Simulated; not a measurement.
**SCF settings study, Cu**

System: Cu, a measured crystal structure (space group Fm-3m); the cell holds 1 atom. Source: COD entry 9013020; the sample's temperature and pressure aren't taken into account, and it need not be the stable phase.

```yaml
crystal:
  lattice:
    - [0.00000, 1.83350, 1.83350]
    - [1.83350, 0.00000, 1.83350]
    - [1.83350, 1.83350, 0.00000]
  atoms:
    - { symbol: Cu, position: [0.00000, 0.00000, 0.00000] }
```

Site labels below count the atoms in this order, from 1.

Method: DFT, PBE, PAW, plane waves, scalar-relativistic in a development build ahead of 0.2.0.

```yaml
plane_wave_cutoff: 420 eV
k_point_mesh: 14×14×14 (Γ-centred)
occupations: Fermi–Dirac smearing, 0.1 eV
spin: off
```

The starting density is a sum of atomic densities corrected by a trained network, so it is already close to self-consistency.

The run was started with:
```sh
dft run input.yaml --threads 2 --pin off --max-ram 5120MiB --backend cpu --events-out ev --progress --plain --runs-dir out
```

Machine: 2 threads of Arm Neoverse V2 (shared host).

Each row changes the named settings. The search for lower states is off throughout, and rows that name a mixer don't switch to direct minimisation unless they say so. “A, then B” is a new run with the settings A changed by B. Counts include iterations that the program adds to test a close or to solve more bands, and some failed runs stop two short of their limit.

| settings | iteration limit | outcome | wall time (s) | result against the default run |
| --- | --- | --- | --- | --- |
| default SCF settings | default | converged in 6 iterations | 1.2 | reference |
| MSR1 mixing, preconditioner none | 100 | converged in 6 iterations | 0.59 | the same free energy |
| Anderson, β 0.5, history 12, no preconditioner | 100 | converged in 6 iterations | 0.57 | the same free energy |
| Broyden, β 0.5, preconditioner Resta | 100 | converged in 6 iterations | 0.58 | the same free energy, Resta's filter was dropped, as the levels read as a metal's, so the mixing went unfiltered |
| Broyden, β 0.3, preconditioner Kerker | 100 | converged in 6 iterations | 0.58 | the same free energy |
| Broyden, β 0.1, history 8, no preconditioner | 100 | converged in 5 iterations | 0.55 | the same free energy |
| linear mixing, β 1.0, Kerker | 100 | not converged after 100 iterations | 13 | cycles |
| linear mixing, β 1.0, Kerker, then a switch to direct minimisation allowed after 20 iterations, with a limit of 100 | 100 | converged in 29 iterations | 6 | the same free energy |
| linear mixing, β 1.0, Kerker, then β lowered to 0.25 | 100 | converged in 12 iterations | 0.68 | the same free energy |
| linear mixing, β 1.0, Kerker, then preconditioner removed | 100 | not converged after 100 iterations | 19 | cycles |
| linear mixing, β 1.0, Kerker, then mixing history raised to 8 | 100 | converged in 7 iterations | 0.61 | the same free energy |
| direct minimisation | 150 | converged in 4 iterations | 1.1 | the same free energy |
| Anderson, β 0.2, history 8, no preconditioner | 100 | converged in 5 iterations | 0.55 | the same free energy |
| Gaussian smearing, width 0.8 eV | 100 | converged in 6 iterations | 0.59 | free energy shifted by -45.7 meV/atom, zero-width estimate shifted by +1.8 meV/atom, so these numbers say nothing of the material, pressure -3.6 GPa against -4.0 |

With the default settings (MSR1 mixing, preconditioner none) the run converges, with no gap on the k-mesh. At the default threshold and band count the same state takes 4 iterations at best (“direct minimisation”) and 29 at worst (“linear mixing, β 1.0, Kerker, then a switch to direct minimisation allowed after 20 iterations, with a limit of 100”). 2 of 14 runs gave no result.
